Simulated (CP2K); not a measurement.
Runs of CP2K 2026.2 on LiAg. It takes space group Pm-3m (No. 221, cubic). Conventional cell: a = 3.168 Å, b = 3.168 Å, c = 3.168 Å, α = 90.00°, β = 90.00°, γ = 90.00°. Around Ag (site symmetry m-3m) lie 8 Li at 2.74 Å. Li (site symmetry m-3m) has 8 Ag at 2.74 Å as nearest neighbours. 

| level | cutoff of the non-local correlation (Ry) | gap on the mesh (eV) | pressure (GPa) |
| --- | --- | --- | --- |
| HLE16 | - | none | -4.5 |
| AM05 | - | none | -2.1 |
| vdW-DF-cx | 300 | none | -1.0 |
| LDA | - | none | (a) |
| TPSS | - | none | -2.0 |
| PBEsol | - | none | (b) |

Alike in all rows: task single point; potentials or basis POTENTIAL_UZH Ag GTH-PBE-q11, Li GTH-PBE-q3; TZVP-MOLOPT-PBE-GTH basis; no spin polarisation; cell as given; k mesh 8 × 8 × 8; smearing fermi-dirac 0.05 eV.

Task: Fill in the values left out.

Result: (a) -4.7; (b) -2.4.

Caveats: the potentials were made for another functional, which shifts forces and pressure; the basis of atomic orbitals isn't converged, which shifts pressures, moduli and gaps; the potentials were made for a functional far from this one (some runs).

A k mesh can miss the band edges, and the runs leave out spin-orbit coupling on Ag.

A gap of «none» marks a metal or a gap under the smearing width.

Runs at the PBE level aren't shown here.

Wall times with 2 atoms in the input: PBEsol single point, 44 s; LDA single point, 45 s; AM05 single point, 45 s; HLE16 single point, 46 s; vdW-DF-cx single point, 51 s; TPSS single point, 97 s. They ran on one thread of Arm Neoverse V2. Launch command: `OMP_NUM_THREADS=1 cp2k.psmp -i liag_scf.inp -o liag_scf.out`. Each time covers all that its run computed. The hosts were shared with other jobs.
